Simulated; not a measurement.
Method: DFT PBE, scalar-relativistic, plane waves, PAW. All cells share a 420 eV cutoff and Γ-centred k meshes spaced at most about 0.3 Å⁻¹ (about 0.25 or finer for metals, 2π included). No spin polarisation.

Each guess is relaxed in cell and atoms at zero pressure, on a coarse mesh first where it starts far from rest and then on a converged one. The steps can't lower the symmetry of the start, but it can rise. Energies are static (0 K, no zero-point motion).

Two unrelaxed guesses for LiBe:

A.

```xyz
2
Lattice="0.0000 2.2851 2.2851 2.2851 0.0000 2.2851 2.2851 2.2851 0.0000" Properties=species:S:1:pos:R:3 pbc="T T T"
Li    3.4277    3.4277    3.4277
Be    0.0000    0.0000    0.0000
```

B.

```xyz
4
Lattice="2.4857 0.0000 0.0000 -1.2429 2.1527 0.0000 0.0000 0.0000 7.2345" Properties=species:S:1:pos:R:3 pbc="T T T"
Li    0.0000    1.4351    6.1086
Li    1.2429    0.7175    1.1259
Be    0.0000    1.4351    2.9337
Be    1.2429    0.7175    4.3008
```

Question: Which guess leads to the lower structure, and by how much?

Answer: B ends lower, by 1.16 eV/atom. A: F-43m at 11.9 Å³/atom → F-43m (zinc blende type) at 21.1 Å³/atom; B: P-3m1 at 9.7 Å³/atom → P-3m1 at 11.2 Å³/atom. Counting all near atoms (those within 1.25 times the shortest distance at each site; a plus sign parts nearer from farther groups), the end of A has Li 4, Be 4 and the end of B has Li 9+3, Be 12. End of A. Conventional cell: a = 5.530 Å. Around Li lie 4 Be at 2.39 Å; Be is surrounded by 4 Li at 2.39 Å. End of B. Conventional cell: a = 2.444 Å, c = 8.654 Å. Around Li lie 6 Li at 2.44 Å, 3 Be at 2.61 Å and 3 Li at 2.87 Å; Be is surrounded by 3 Be at 2.27 Å, 6 Be at 2.44 Å and 3 Li at 2.61 Å.

Ends held by symmetry can be saddle points. Neither end is the lowest form computed: that has space group Pmmn (No. 59), is reached from a Materials Project cell (its symmetry changed) and lies 102 meV/atom below the better end. Even the lowest of the cells shown lies +0.24 eV/atom against the elements. Some structure types and database cells were kept out of the candidates from the start, so a known form may be missing.
